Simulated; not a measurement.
Crystal: MoPt2.

```
Pt Mo
1.0
    -1.37400    1.95750    4.11900
     1.37400   -1.95750    4.11900
     1.37400    1.95750   -4.11900
Pt Mo
2 1
Direct
  0.35300 0.35300 0.00000
  0.64700 0.64700 0.00000
  0.00000 0.00000 0.00000
```

Base run:

```yaml
Program: an electronic-structure code
Functional: LDA
Potentials_or_basis: all-electron LAPW, scalar-relativistic
Cutoff: 346 eV (chosen from the basis error)
Basis_error_allowed: 0.002 eV/atom
k_mesh: 12 × 12 × 12
Occupations: fermi-dirac, width 0.05 eV
Spin: no spin polarisation
```

Its results: pressure 6.0 GPa; largest force 4.764 eV/Å.

The run is repeated on the same cell with these changes: functional from LDA to PBEsol. What comes out?

Pressure 11.4 GPa; largest force 4.939 eV/Å.

PBEsol binds less tightly than LDA, so the same cell stands under more pressure.

Caveats: forces of over 1 eV/Å show positions far from the minimum, so gaps and moduli don't describe the material at rest.

Wall time of the runs with 3 atoms in the input: LDA band structure, 2.7 min; PBEsol band structure, 2.7 min. They ran on 2 threads of Arm Neoverse V2. Each time covers all that its run computed. The hosts were shared, so the times are rough. The program was a development build.
